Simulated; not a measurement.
# SnSeS under strains and displacements

Method: DFT PBEsol, scalar-relativistic, plane waves, PAW.

Cutoff 420 eV; k points 9×9×4 on the computed 3-atom cell (Γ-centred); Gaussian smearing, width 0.02 eV; no spin polarisation.

Reference cell:

```
Sn Se S
1.0
     3.76020    0.00000    0.00000
    -1.88010    3.25643    0.00000
     0.00000    0.00000    6.36403
Sn Se S
1 1 1
Direct
  0.33333 0.66667 0.00765
  0.00000 0.00000 0.75771
  0.66667 0.33333 0.23464
```

Each variant moves atoms of this cell by the vectors given, if any (Å), and then applies a symmetric strain (tensor components, Cartesian axes). The reference cell isn't relaxed at this level. Energies are per atom at zero smearing, counted from the lowest variant. Pressure is positive in compression.

1. strain (xx yy zz yz xz xy, %) -0.39 -6.73 -1.15 3.46 6.00 5.48; moves: Sn1 (-0.014, -0.008, -0.038); Se2 (-0.018, -0.011, -0.038); S3 (0.032, 0.019, 0.076)
2. strain (xx yy zz yz xz xy, %) 5.32 5.32 2.32 0.00 0.00 0.00; moves: Sn1 (0.000, 0.000, -0.141); Se2 (0.000, 0.000, 0.059); S3 (0.000, 0.000, 0.082)
3. strain (xx yy zz yz xz xy, %) 4.14 4.14 -1.86 0.00 0.00 0.00; moves: Sn1 (0.000, 0.000, 0.042); Se2 (0.000, 0.000, -0.021); S3 (0.000, 0.000, -0.021)
4. strain (xx yy zz yz xz xy, %) 4.82 -0.28 6.62 1.16 0.00 0.00; moves: Sn1 (0.000, -0.130, 0.146); Se2 (0.000, 0.136, -0.079); S3 (0.000, -0.005, -0.067)
5. strain (xx yy zz yz xz xy, %) 6.75 6.75 0.75 0.00 0.00 0.00; moves: Sn1 (0.000, 0.000, -0.212); Se2 (0.000, 0.000, 0.119); S3 (0.000, 0.000, 0.093)

| result | ΔE (meV/atom) | P (GPa) | largest force (eV/Å) | gap on mesh (eV) |
| --- | --- | --- | --- | --- |
| A | 144.8 | -4.60 | 2.46 | 0 |
| B | 249.9 | -5.01 | 3.44 | 0.10 |
| C | 134.4 | -6.04 | 2.42 | 0.58 |
| D | 96.3 | 4.57 | 1.21 | 0.03 |
| E | 0.0 | -4.45 | 0.83 | 0.67 |

Task: Which variant gave which result?

Result: A is 4, B is 5, C is 2, D is 1, E is 3.

An odd mesh misses points on the zone edge, so a gap read on it can be too wide. Each cell of SnSeS holds layers, and where no dispersion correction was added their binding is poorly described. The smearing is narrow for a metal on this mesh.

Run times: 5 timed runs behind this (PBEsol single point; inputs of 3 atoms) took 17 to 67 s of wall time each (median 20 s), on one thread (processor not recorded). Launch command: `dft run input.yaml --threads 1 --pin off --max-ram 1331MiB --backend cpu --events-out ev --progress --plain --runs-dir out`. The program was a development build.
